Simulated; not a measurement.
Crystal: GdNi.

```
Gd Ni
1.0
     1.88900   -5.18250    0.00000
     1.88900    5.18250    0.00000
     0.00000    0.00000    4.22100
Gd Ni
2 2
Direct
  0.14000 0.86000 0.75000
  0.86000 0.14000 0.25000
  0.42800 0.57200 0.75000
  0.57200 0.42800 0.25000
```

* Program: an electronic-structure code
* Task: relaxation of cell and atoms
* Functional: revPBE
* Dispersion: D4
* Potentials or basis: built-in PAW
* Cutoff: 420 eV (not typed: the program's choice for these potentials)
* k mesh: 8 × 8 × 6
* Occupations: fermi-dirac, width 0.05 eV
* Spin: collinear spin, ferromagnetic start
* Starting moments: [7.0, 7.0, 1.0, 1.0] μB

At the start: volume 20.66 Å³/atom.

Task: Where does the relaxation end?

Result: It ends after 7 steps and the volume is 20.09 Å³/atom (-2.8 %); space group Cmcm (No. 63, to 0.05 Å); moment 14.43 μB per cell.

Step by step:
| step | energy change (eV) | largest force (eV/Å) | volume (Å³) |
| --- | --- | --- | --- |
| 1 | 0.0000 | 0.0653 | 82.65 |
| 2 | -0.0105 | 0.0290 | 79.11 |
| 3 | -0.0152 | 0.0331 | 80.44 |
| 4 | -0.0155 | 0.0228 | 80.41 |
| 5 | -0.0158 | 0.0042 | 80.39 |
| 6 | -0.0158 | 0.0009 | 80.37 |
| 7 | -0.0153 | 0.0008 | 80.37 |

Final structure:
```cif
data_structure
_symmetry_space_group_name_H-M 'P 1'
_symmetry_Int_Tables_number 1
_cell_length_a 5.4523
_cell_length_b 5.4523
_cell_length_c 4.2177
_cell_angle_alpha 90.000
_cell_angle_beta 90.000
_cell_angle_gamma 140.132
_cell_volume 80.37
loop_
_atom_site_label
_atom_site_type_symbol
_atom_site_fract_x
_atom_site_fract_y
_atom_site_fract_z
_atom_site_occupancy
Gd1 Gd 0.13958 0.86042 0.75000 1
Gd2 Gd 0.86042 0.13958 0.25000 1
Ni1 Ni 0.42513 0.57487 0.75000 1
Ni2 Ni 0.57487 0.42513 0.25000 1
```

Caveat: the plane-wave basis is chosen anew once the cell has moved, so the energies of steps on either side of that aren't comparable; without U or exact exchange the f levels are misplaced, which can close gaps and shift moments and volumes; the PAW data sets come from PBE, with cores solved anew for the run's functional, which leaves a small shift of forces and pressure.

Timing: the revPBE+D4 cell relaxation behind this (4 atoms in its input) took 4.2 min on 2 threads of Intel Xeon Platinum 8259CL (Skylake/Cascade Lake), with a peak memory of 0.85 GiB. The command was `dft run input.yaml --threads 2 --pin off --max-ram 5632MiB --backend cpu --events-out ev --progress --plain --runs-dir out`. The host was shared, so the time is rough. The program was a development build.
